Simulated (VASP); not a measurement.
Crystal: Li16TeO7 (a cell with a defect).

```
Li Te O
1.0
     0.00000    4.61000    4.61000
     4.61000    0.00000    4.61000
     4.61000    4.61000    0.00000
Li Te O
16 1 7
Direct
  0.12500 0.12500 0.12500
  0.12500 0.12500 0.62500
  0.12500 0.62500 0.12500
  0.12500 0.62500 0.62500
  0.62500 0.12500 0.12500
  0.62500 0.12500 0.62500
  0.62500 0.62500 0.12500
  0.62500 0.62500 0.62500
  0.37500 0.37500 0.37500
  0.37500 0.37500 0.87500
  0.37500 0.87500 0.37500
  0.37500 0.87500 0.87500
  0.87500 0.37500 0.37500
  0.87500 0.37500 0.87500
  0.87500 0.87500 0.37500
  0.87500 0.87500 0.87500
  0.00000 0.00000 0.00000
  0.00000 0.00000 0.50000
  0.00000 0.50000 0.00000
  0.00000 0.50000 0.50000
  0.50000 0.00000 0.00000
  0.50000 0.00000 0.50000
  0.50000 0.50000 0.00000
  0.50000 0.50000 0.50000
```

Base run:

* Program: VASP 6.6.1
* Functional: PBE
* Potentials or basis: VASP PAW PBE potentials, release 64 (Li_sv, Te, O)
* Cutoff: 520 eV
* k mesh: 4 × 4 × 4
* Occupations: fermi-dirac, width 0.01 eV
* Spin: no spin polarisation

Its results: band gap on the k mesh 3.29 eV, direct; largest force 5.789 eV/Å.

Problem. The run is repeated on the same cell with these changes: potentials or basis from VASP PAW PBE potentials, release 64 (Li_sv, Te, O) to VASP PAW PBE potentials, release 64 (Li_sv, S, O). What comes out?

Solution. Band gap on the k mesh 4.13 eV, direct; largest force 2.561 eV/Å.

Caveats: spin-orbit coupling is left out, which moves the levels of the heavy elements (some runs).

A k mesh can miss the band edges.

Not every run made on this cell is shown here.

Run times: of two timed runs behind this (inputs of 24 atoms), the shorter needed 3 min of wall time and the longer 3.8 min, on one MPI rank of AMD EPYC 7R43 (Zen 3) or Intel Xeon Platinum 8488C (Sapphire Rapids). Launch command: `mpirun -np 1 vasp_std > vasp.out`. The hosts were shared, so the times are rough.
